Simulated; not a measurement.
Bulk crystal (InAs) after relaxation:

```cif
data_structure
_symmetry_space_group_name_H-M 'P 1'
_symmetry_Int_Tables_number 1
_cell_length_a 4.3747
_cell_length_b 4.3747
_cell_length_c 4.3747
_cell_angle_alpha 60.000
_cell_angle_beta 60.000
_cell_angle_gamma 60.000
_cell_volume 59.20
loop_
_atom_site_label
_atom_site_type_symbol
_atom_site_fract_x
_atom_site_fract_y
_atom_site_fract_z
_atom_site_occupancy
In1 In 0.00000 0.00000 0.00000 1
As1 As 0.75000 0.75000 0.75000 1
```

Miller indices refer to the conventional cell of F-43m (No. 216), a = 6.187 Å, b = 6.187 Å, c = 6.187 Å, α = 90.00°, β = 90.00°, γ = 90.00°.

The (100) slab of 7 planes, 9.3 Å thick with 15 Å of vacuum as cut; outer planes In (top) and In (bottom).

Theory: DFT PBE, scalar-relativistic, plane waves, PAW. Cutoff 420 eV; k points 8×8×1 on the computed 7-atom cell (Γ-centred); Gaussian smearing, width 0.10 eV; no spin polarisation. A dipole correction removes the field between periodic images along c.

The slab isn't stoichiometric (In4As3), so its surface energy depends on the chemical potentials; it is given with the excess atoms taken from the element's standard state, a limit at which the compound may itself be unstable, so the figure can be too low.

With the atoms at the bulk's places:

```
Surface energy with the excess atoms taken from the elements : 0.94 J/m²
Work function                                                : 4.40 eV
```

**Question.** What changes when all atoms relax within this surface cell and its symmetry?

**Answer.** The energy falls by 0.033 J/m² a face, and the largest move is 0.15 Å.

```
Surface energy with the excess atoms taken from the elements : 0.91 J/m²
Work function                                                : 4.38 eV
```

```csv
plane (bottom to top),atoms,"spacing to next, bulk (Å)",relaxed (Å),change (%)
1,In,1.547,1.690,+9.2
2,As,1.547,1.546,0.0
3,In,1.547,1.551,+0.3
4,As,1.547,1.551,+0.3
5,In,1.547,1.546,0.0
6,As,1.547,1.690,+9.2
7,In,,,
```

Timing: 6 of the runs behind this took 16 s to 3 min of wall time each (median 47 s), on one thread of various AMD EPYC, Arm Neoverse and Intel Xeon processors (where recorded). For example: PBE single point (2 runs, 2 to 7 atoms), 25 to 64 s each; PBE cell relaxation (2 atoms), 2.1 min; PBE relaxation (7 atoms), 3 min. Launch command of the longest: `dft run input.yaml --threads 1 --pin off --max-ram 2560MiB --backend cpu --events-out ev --progress --plain --runs-dir out`. Each time covers all that its run computed. Some hosts were shared with other jobs. The program was a development build.
